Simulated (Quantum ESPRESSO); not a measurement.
Crystal: BaO.

```
CELL_PARAMETERS angstrom
0.00000 2.75000 2.75000
2.75000 0.00000 2.75000
2.75000 2.75000 0.00000
ATOMIC_POSITIONS crystal
Ba 0.00000 0.00000 0.00000
O 0.50000 0.50000 0.50000
```

Base run:

- Program: Quantum ESPRESSO 7.5
- Functional: PBE
- Potentials or basis: PseudoDojo 0.4.1 SR PBE standard
- Cutoff: 1143 eV
- Density cutoff: 4572 eV
- k mesh: 6 × 6 × 6, shifted
- Occupations: fermi-dirac, width 0.05 eV
- Spin: no spin polarisation

Its results: pressure 3.8 GPa; electronic dielectric tensor (diagonal) 4.25.

**Question.** The run is repeated on the same cell with these changes: functional from PBE to AM05. What comes out?

**Answer.** Pressure 1.4 GPa; electronic dielectric tensor (diagonal) 4.30.

AM05 binds more tightly than PBE, so the same cell stands under less pressure.

Caveats: this release of the barium file is off; the cell is more than 3 GPa from zero pressure, which shifts response properties (some runs); the potentials were made for another functional, which shifts forces and pressure (some runs).

Of two timed runs behind this (inputs of 2 atoms), the shorter took 2.6 min of wall time and the longer 2.9 min, on one thread of AMD EPYC 7R43 (Zen 3). The hosts were shared with other jobs.
